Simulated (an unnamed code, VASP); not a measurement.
**ZrB: VASP beside the unnamed code**

File INCAR:

```
SYSTEM = ZrB
PREC = Accurate
ENCUT = 600
EDIFF = 1E-6
ISMEAR = -1
SIGMA = 0.05
LREAL = .False.
LASPH = .True.
NELM = 60
ALGO = Normal
ISIF = 3
LWAVE = .False.
LCHARG = .False.
GGA = RE
IVDW = 13
IBRION = 2
NSW = 60
EDIFFG = -0.01
```

The input KPOINTS:

```
regular mesh
0
Gamma
  10 10 10
  0 0 0
```

Contents of POSCAR:

```
ZrB
1.0
    0.0000000000      2.3250000000      2.3250000000
    2.3250000000      0.0000000000      2.3250000000
    2.3250000000      2.3250000000      0.0000000000
Zr B
1 1
Direct
    0.0000000000      0.0000000000      0.0000000000
    0.5000000000      0.5000000000      0.5000000000
```

File input.yaml:

```yaml
crystal:
  lattice:
    - [0.0, 2.325, 2.325]
    - [2.325, 0.0, 2.325]
    - [2.325, 2.325, 0.0]
  atoms:
    - { symbol: Zr, position: [0.0, 0.0, 0.0] }
    - { symbol: B, position: [0.5, 0.5, 0.5] }
hamiltonian:
  xc: revpbe
  pseudopotentials: { kind: paw }
  dispersion: d4
kpoints:
  mp_grid: { grid: [10, 10, 10] }
scf:
  occupations: { method: fermi_dirac, width: 0.05 }
output:
  forces: true
  stress: true
  eigenvalues: true
relax:
  f_tol: 0.01
  max_steps: 40
  cell: { stress_tol: 0.05 }
```

Alike in both runs: task relaxation of cell and atoms; functional revPBE; dispersion D4; k mesh 10 × 10 × 10; occupations fermi-dirac, width 0.05 eV; no spin polarisation.

|  | VASP | unnamed code |
| --- | --- | --- |
| version | VASP 6.6.1 | unnamed code |
| potentials or method | VASP PAW PBE potentials, release 64 (Zr_sv, B) | unnamed-code PAW |
| plane-wave cutoff (eV) | 600 | 420 |
| valence electrons in the cell | 15 | 15 |

The unnamed code gave:

| Quantity | Value |
| --- | --- |
| gap on the k mesh at the Fermi level, each at its own relaxed structure (eV) | none |
| relaxed volume (Å³/atom) | 14.36 |
| relaxed cell length with the largest relative difference (Å) | 3.437 |
| energy change over the relaxation (meV/atom) | -143 |

Q: Estimate VASP's values.

A: gap on the k mesh at the Fermi level, each at its own relaxed structure (eV): none; relaxed volume (Å³/atom): 14.37; relaxed cell length with the largest relative difference (Å): 3.438; energy change over the relaxation (meV/atom): -143.

A gap of «none» marks a metal or a gap that the smearing closes.

Caveats: the volume moved by +14 % from the deposited cell, more than functionals usually miss; pairwise dispersion overbinds metals, which lowers pressure and volume; the PAW data sets were made with another functional, which shifts forces and pressure a little (VASP); the plane-wave basis is chosen anew once the cell has moved, so the energies of steps on either side of that aren't comparable (unnamed code); the PAW data sets come from PBE, with cores solved anew for the run's functional, which leaves a small shift of forces and pressure (unnamed code). Zero-point motion and thermal expansion aren't in these numbers.

Run times:

|  | VASP | unnamed code |
| --- | --- | --- |
| wall time | not given | 5.6 s |
| run on | 1 core | 2 threads |
| processor | Intel Xeon Platinum 8488C (Sapphire Rapids) | Arm Neoverse V1 |
| launch command | `mpirun -np 1 vasp_std > vasp.out` | `dft run input.yaml --threads 2 --pin off --max-ram 5632MiB --backend cpu --events-out ev --progress --plain --runs-dir out` |

Each run was timed once on a host shared with other jobs, which can slow it. The unnamed code's time covers its whole relaxation, of 7 steps. The unnamed code was a development build.
